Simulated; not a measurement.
Write the native input for the program that does the following.

```yaml
Task: optical spectrum
Functional: r2SCAN
Dispersion: D3(BJ)
Potentials_or_basis: all-electron LAPW, scalar-relativistic
Cutoff: 125 eV (chosen from the basis error)
Basis_error_allowed: 0.0005 eV/atom
k_mesh: 9 × 9 × 9
Occupations: methfessel-paxton, width 0.05 eV
Spin: collinear spin, random start
Starting_moments: "[0.53] μB"
Hubbard_terms: Ac f U = 6 eV
Start_of_the_occupations: hund_eg_first
Double_counting: fll
Hubbard_projectors: ortho-atomic
Optics_k_mesh: 13 × 13 × 13
Broadening: 0.2 eV
```

The system is Ac.

```xyz
1
Lattice="3.7554 0.0000 0.0000 1.8777 3.2523 0.0000 1.8777 1.0841 3.0663" Properties=species:S:1:pos:R:3 pbc="T T T"
Ac    0.0000    0.0000    0.0000
```

One way to write it, as run:

input.yaml

```yaml
crystal:
  lattice: { a: 3.7554441149, b: 3.7554441149, c: 3.7554441149, alpha: 60.0, beta: 60.0, gamma: 60.0 }
  atoms:
    - { symbol: Ac, position: [0.0, 0.0, 0.0], spin: 0.53 }
kpoints:
  mp_grid: { grid: [9, 9, 9] }
scf:
  occupations: { method: methfessel_paxton, width: 0.05 }
hamiltonian:
  xc: r2scan
  dispersion: d3bj
  pseudopotentials: { kind: all_electron, lapw: { basis_error: 0.0005 } }
  hubbard:
    occupation_matrices:
      s0_up:
        matrix:
          - [0.02, 0.0, 0.0, 0.0, 0.0, 0.0, 0.0]
          - [0.0, 0.02, 0.0, 0.0, 0.0, 0.0, 0.0]
          - [0.0, 0.0, 0.02, 0.0, 0.0, 0.0, 0.0]
          - [0.0, 0.0, 0.0, 0.02, 0.0, 0.0, 0.0]
          - [0.0, 0.0, 0.0, 0.0, 0.02, 0.0, 0.0]
          - [0.0, 0.0, 0.0, 0.0, 0.0, 0.02, 0.0]
          - [0.0, 0.0, 0.0, 0.0, 0.0, 0.0, 0.02]
      s0_down:
        matrix:
          - [0.02, 0.0, 0.0, 0.0, 0.0, 0.0, 0.0]
          - [0.0, 0.02, 0.0, 0.0, 0.0, 0.0, 0.0]
          - [0.0, 0.0, 0.02, 0.0, 0.0, 0.0, 0.0]
          - [0.0, 0.0, 0.0, 0.02, 0.0, 0.0, 0.0]
          - [0.0, 0.0, 0.0, 0.0, 0.02, 0.0, 0.0]
          - [0.0, 0.0, 0.0, 0.0, 0.0, 0.02, 0.0]
          - [0.0, 0.0, 0.0, 0.0, 0.0, 0.0, 0.02]
    sites:
      - { site: 0, l: f, u_eff: 6, starting_ns: [{ spin: up, occupation_matrix: s0_up }, { spin: down, occupation_matrix: s0_down }] }
    double_counting: fll
    projectors: ortho-atomic
magnetization:
  spin_polarized: true
output:
  eigenvalues: true
  hubbard: {}
  optics:
    e_range: [0, 20]
    de: 0.1
    sigma: 0.2
    nscf_kmesh: { grid: [13, 13, 13] }
```

Potentials or basis: all-electron LAPW, scalar-relativistic.

The run is started by

```console
$ dft run input.yaml --threads 2 --pin off --max-ram 5120MiB --backend cpu --events-out ev --progress --plain --runs-dir out
```

Results of the run:

* Band gap on the k mesh: none (metal or under the smearing width)
* Net moment: 0.14 μB per cell
* Absolute moment: 0.14 μB per cell
* Site moments: Ac +0.10 μB

Caveat: local fields are left out; U is the effective U less J, on atomic orbitals that reach past the spheres; spectra need much finer meshes, so this one isn't converged; independent-particle spectra lack excitons; the intraband (Drude) part of a metal's response may be missing; spin-orbit coupling is left out, which moves the levels of the heavy elements; the U is typed as a test and isn't derived for this compound; the dispersion damping was fitted for another functional or another form of the correction.

Wall time 39 s on 2 threads of Intel(R) Xeon(R) Platinum 8488C (Sapphire Rapids) (shared host), peak memory 0.51 GiB.
